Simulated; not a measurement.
# Ni (Im-3m): further runs, part 2 of 2

The steps go on from the part before.

### 4 Wannier functions, PBE+D4+U, collinear spin, ferromagnetic start

input.yaml reads:

```yaml
crystal:
  lattice:
    - [-1.38371547, 1.38371547, 1.38371547]
    - [1.38371547, -1.38371547, 1.38371547]
    - [1.38371547, 1.38371547, -1.38371547]
  atoms:
    - { symbol: Ni, position: [0.0, 0.0, 0.0], spin: 1.0 }
hamiltonian:
  xc: pbe
  pseudopotentials: { kind: paw, level: accurate }
  dispersion: d4
  hubbard: { sites: [{ species: Ni, l: d, u_eff: 1.0 }], double_counting: fll }
magnetization:
  spin_polarized: true
kpoints:
  mp_grid: { grid: [13, 13, 13] }
scf:
  occupations: { method: tetrahedron }
  n_extra_bands: 14
output:
  wannier:
    kmesh: [6, 6, 6]
    projections: [{ site: 0, l: d }, { site: 0, l: s }]
    minimise: true
    write_xyz: true
    disentanglement: { window: [3.0, 35.0], frozen_window: [6.0, 19.5] }
```

wannier.dn.win reads:

```
! dft wannier90 interface
! projections by site (counted from 0) and shell: 0 3D, 0 4S
! states of the run's bands (counted from 1): 1-13
num_bands = 13
num_wann  = 6
num_iter  = 2000
dis_win_min = 3.0
dis_win_max = 35.0
dis_froz_min = 6.0
dis_froz_max = 19.5
dis_num_iter = 10000
guiding_centres = true
write_xyz = true

begin unit_cell_cart
Ang
              -1.38371547               1.38371547               1.38371547
               1.38371547              -1.38371547               1.38371547
               1.38371547               1.38371547              -1.38371547
end unit_cell_cart

begin atoms_frac
Ni                       0.0                      0.0                      0.0
end atoms_frac

mp_grid = 6 6 6

begin kpoints
                      0.0                      0.0                      0.0
                      0.0                      0.0      0.16666666666666666
                      0.0                      0.0       0.3333333333333333
                      0.0                      0.0                      0.5
                      0.0                      0.0       0.6666666666666666
                      0.0                      0.0       0.8333333333333334
[... 208 lines left out ...]
       0.8333333333333334       0.8333333333333334       0.6666666666666666
       0.8333333333333334       0.8333333333333334       0.8333333333333334
end kpoints

! the run's levels, as it left them, place the level below, alone or with this mesh's (scf_levels_not_solved_further: tetrahedron_occupations)
fermi_energy = 18.98443380087272

begin projections
f=0.0,0.0,0.0: d
f=0.0,0.0,0.0: s
end projections
```

wannier.dn_centres.xyz reads:

```xyz
7
Wannier centres, written by dft wannier90 interface
X         -0.00001716      -0.00000001      -0.02003998
X          0.05372452      -0.00000232       0.03987362
X         -0.04397417       0.00000314      -0.02944393
X         -0.05346230       0.00000225       0.03971055
X          0.04397417      -0.00000297      -0.02944461
X         -1.38417637      -0.00000010      -0.69254276
Ni         0.00000000       0.00000000       0.00000000
```

wannier.up.win reads:

```
! dft wannier90 interface
! projections by site (counted from 0) and shell: 0 3D, 0 4S
! states of the run's bands (counted from 1): 1-13
num_bands = 13
num_wann  = 6
num_iter  = 2000
dis_win_min = 3.0
dis_win_max = 35.0
dis_froz_min = 6.0
dis_froz_max = 19.5
dis_num_iter = 10000
guiding_centres = true
write_xyz = true

begin unit_cell_cart
Ang
              -1.38371547               1.38371547               1.38371547
               1.38371547              -1.38371547               1.38371547
               1.38371547               1.38371547              -1.38371547
end unit_cell_cart

begin atoms_frac
Ni                       0.0                      0.0                      0.0
end atoms_frac

mp_grid = 6 6 6

begin kpoints
                      0.0                      0.0                      0.0
                      0.0                      0.0      0.16666666666666666
                      0.0                      0.0       0.3333333333333333
                      0.0                      0.0                      0.5
                      0.0                      0.0       0.6666666666666666
                      0.0                      0.0       0.8333333333333334
[... 208 lines left out ...]
       0.8333333333333334       0.8333333333333334       0.6666666666666666
       0.8333333333333334       0.8333333333333334       0.8333333333333334
end kpoints

! the run's levels, as it left them, place the level below, alone or with this mesh's (scf_levels_not_solved_further: tetrahedron_occupations)
fermi_energy = 18.98443380087272

begin projections
f=0.0,0.0,0.0: d
f=0.0,0.0,0.0: s
end projections
```

wannier.up_centres.xyz reads:

```xyz
7
Wannier centres, written by dft wannier90 interface
X         -0.00000024      -0.00000002      -0.01904297
X          0.04809935      -0.00000199       0.03585967
X         -0.03672321       0.00000282      -0.02559001
X         -0.04809910       0.00000192       0.03585973
X          0.03672321      -0.00000278      -0.02559061
X         -1.38371548       0.00000005      -0.69332482
Ni         0.00000000       0.00000000       0.00000000
```

Potentials or basis: built-in PAW earlier set.

On the command line:

```sh
dft run input.yaml --threads 1 --pin off --max-ram 2560MiB --backend cpu --events-out ev --progress --plain --runs-dir out
```

Standard output:

```text
Warning: RAYON_NUM_THREADS=1 ignored (pool sized by the plan → 1); use --threads N
Ni: projections on atomic orbitals take those of the free atom [Ne] 3s2 3p6 3d8 4s2, of charge +0.00 (hamiltonian.pseudopotentials.projection_atoms); the dataset's partial waves leave at most 5.4e-8 of an orbital's norm unspanned inside its sphere
scf.n_extra_bands = 14 over 9 filled bands (N_el = 18.0): the run solves 23 bands
Engine: dft, aarch64-unknown-linux-gnu
Pseudopotentials: kind: paw, level: accurate
Pseudopotential: Ni, paw, valence charge 18, recommended cutoff 1080 eV (high), Ni.paw
Functional definition: PBE
  parameter kappa = 0.804
  parameter beta = 0.06672455060314922
  exchange = pbe_x(kappa = kappa, mu = beta*pi^2/3)
  correlation = pbe_c(beta = beta)
Crystal: 1 atoms, lattice volume = 10.597 Å³
Basis set: ecut = 1080 eV, 887 PW (Γ)
Bands: 23, of which v1, the nominal top of the filled ones, is band 9 counted from 1 (8 counted from 0)
Symmetry: 48 space group operations
Space group: Im-3m (ITA 229), of the structure as read, at distance tolerance 2.2e-5 Å
Magnetic group: BNS 229.140 (UNI 1642), of the structure as read, at distance tolerance 2.2e-5 Å
k-points: 84 of 2197
[... 39 lines left out ...]
Entropy (-TS):   -0.000072 eV (-0.072 meV/atom)
Fermi energy:    18.982971 eV
--- Per-component energies (eV) ---
  E_band       = -264.951329
  E_kinetic    = 699.657668
  E_local      = -3733.403620  (includes V_loc(G=0)·N_el)
  E_nonlocal   = 546.108138
  E_hartree    = 1259.945876
  E_xc         = -163.207268
  E_vxc        = -212.534631  (∫ρ·V_xc dr)
  E_hubbard    = 0.475734  (on-site DFT+U / exact-exchange correction)
  E_vhub       = -3.479171  (the Hubbard potential's part of the band-sum identity)
  E_paw        = -1381.070063  (= ΣΔE_a)
  E_vpaw       = -81.192273  (= ΣTr[D̂ρ^β])
  E_aug_tail   = -0.000030  (compensation charges beyond the density's cutoff)
  E_ewald      = -3067.608538
  E_disp       = -0.466049  (pairwise vdW)
  E_smearing   = -0.000072  (= −TS)
  E_closure    = -0.000000  (closes the sum)
  Σ components = -5839.568224   (vs F -5839.568224, Δ=0.00e0)
--- Band table (eV; the first three rows and the last of 168) ---
  k-point 0 ↑: bands = ["-84.1034", "-44.3530", "-44.3530", "-44.3530", "10.0019", "16.4644", "16.4644", "16.4644", "17.9922", "17.9922", "45.6405", "45.6405", "45.6405", "50.6497", "50.6497", "52.1742", "52.1742", "52.1742", "52.1865", "52.1865", "52.1865", "69.8083", "84.1203"]
  k-point 1 ↑: bands = ["-84.1010", "-44.3675", "-44.3580", "-44.3529", "10.2514", "16.4055", "16.4594", "16.5808", "17.9330", "17.9969", "43.7706", "45.1699", "45.3224", "49.2118", "49.4772", "49.5401", "51.7198", "52.9904", "54.4726", "55.3151", "55.7570", "70.3606", "81.4152"]
  k-point 2 ↑: bands = ["-84.0944", "-44.4074", "-44.3718", "-44.3527", "10.9747", "16.2446", "16.4276", "16.9131", "17.8131", "18.0127", "40.0705", "43.6413", "44.6732", "46.4551", "48.1077", "49.5457", "53.1795", "55.0787", "57.8919", "58.5982", "59.7573", "71.6641", "77.3312"]
  k-point 83 ↓: bands = ["-83.3085", "-43.8372", "-43.8349", "-43.8349", "14.8221", "14.8335", "19.4683", "19.4683", "19.5356", "28.1158", "29.2627", "29.2627", "35.1623", "35.7868", "39.8781", "59.8445", "66.7337", "66.7337", "68.5727", "70.3291", "72.0862", "72.0862", "81.0476"]
Occupation matrices written to <dir>
Wannier search (channel up): line search 1 of at most 10000: gauge-dependent spread (as the search counts it) 0.8297700 Å², largest recent change 2.0e-1 Å² and fall left 3.6e-3 Å² against conv_tol 1.0e-10 Å², 0 stops escaped
Wannier search (channel down): line search 1 of at most 10000: gauge-dependent spread (as the search counts it) 0.8751993 Å², largest recent change 2.2e-1 Å² and fall left 4.3e-3 Å² against conv_tol 1.0e-10 Å², 0 stops escaped
WARN: <dir> 8 periodic images of 8 elements of H(R) lie 4.88e-4 to 1.95e-3 Å beyond their element's nearest image, near the 9.77e-4 Å window within which an element is shared among its images; whether they share it moves the interpolated H(k) by 1.1e-2 eV (Frobenius norm, root mean square over the Brillouin zone); at the model's own mesh points H(k) does not change
```

occupation_matrices:

```text
# The occupation matrices of the corrected shells as a run of the program 0.0.0 ended. An entry of
# hamiltonian.hubbard.sites starts from them by `starting_ns: <path of this file>`, where that key's refused
# combinations let it.
# Free energy -5839.568224 eV.
[... 22 lines left out ...]
  site0_d_down:
    matrix:
      - [0.9122751607201749, -7.589415207398531e-19, 0.0, -1.9678269430611905e-17, -1.463672932855431e-18]
      - [2.168404344971009e-19, 0.7717440811619006, 8.673617379884035e-19, 2.168404344971009e-19, 1.3010426069826053e-18]
      - [0.0, 8.673617379884035e-19, 0.7717440811619005, -7.589415207398531e-19, 4.336808689942018e-19]
      - [-1.8810907692623502e-17, -3.5236570605778894e-19, 4.87890977618477e-19, 0.9122751607201753, 3.7947076036992655e-19]
      - [-1.6805133673525319e-18, 1.3010426069826053e-18, 4.336808689942018e-19, 2.710505431213761e-19, 0.7717440811619005]
```

wannier.dn.spreads.toml:

```text
omega_i_ang2 = 3.6288990951226765
omega_d_ang2 = 0.16994547352878428
omega_od_ang2 = 0.6872276262252245
omega_total_ang2 = 4.4860721948766855
least_projectability = -2.7094212290412756e-16
b_vectors_match_mmn = true
n_iter = 53
converged = true
rejected_fitted_steps = 1
dis_converged = true
dis_n_iter = 38
dis_n_moved = 1
dis_level_miss = 0.0072448110441615

[[wannier]]
r = [-0.00000009921079566635724, -0.000000034337086012380266, -0.015044794443227103]
spread = 0.47641008140937213

[[wannier]]
r = [0.05652604688629528, -0.00000031554939452021144, 0.037763221768313905]
spread = 0.5375990209052748

[[wannier]]
r = [-0.056525968469902765, 0.0000004289547765091769, 0.03776345846161903]
spread = 0.5375992282646967

[[wannier]]
r = [0.04397416933168639, -0.0000003769006034562912, -0.029444120004125312]
spread = 0.5715102932389793

[[wannier]]
r = [-0.04397416877918383, 0.0000003242362765398752, -0.029444415621878377]
spread = 0.5715103071892612

[[wannier]]
r = [-1.3837154475077558, -0.00000002998921122329755, -0.6935103184388514]
spread = 1.7914432638692328

[[curvature_check]]
after_line_search = 11
omega_tilde_before_ang2 = 0.8661700921023301
krylov_steps = 49
lowest_ritz_value_ang2 = -0.02374483500367502
residual_ang2 = 4.0731132817248644e-14
settled = true
first_negative_step = 3
curvature_along_ang2 = -0.012019862897119508
angle_rad = 0.8735984049226548
omega_tilde_after_ang2 = 0.8606384039643988
outcome = "escaped"

[[curvature_check]]
after_line_search = 53
omega_tilde_before_ang2 = 0.8571730997540088
krylov_steps = 44
lowest_ritz_value_ang2 = 0.001149287491067347
residual_ang2 = 5.76191180518015e-12
settled = true
outcome = "no-negative-curvature"
```

Wall time 21 s (1 thread of Arm Neoverse V1, shared host); peak memory 0.4 GiB.

What came out:

* Free energy: -5839.5682 eV
* Band gap on the k mesh: none (metal or under the smearing width)
* Net moment: 0.54 μB per cell
* Absolute moment: 0.62 μB per cell
* Site moments: Ni +0.57 μB

Eigenvalues of the final occupation matrices:
```csv
site,spin,trace,eigenvalues
site 1,1,4.72,0.94 0.94 0.94 0.95 0.95
site 1,2,4.14,0.77 0.77 0.77 0.91 0.91
```

Caveat: the magnetic or orbital state may not be the lowest; pairwise dispersion overbinds metals, which lowers pressure and volume; the U is typed as a test and isn't derived for this compound. The state reached can hang on the start; a lower one may exist.
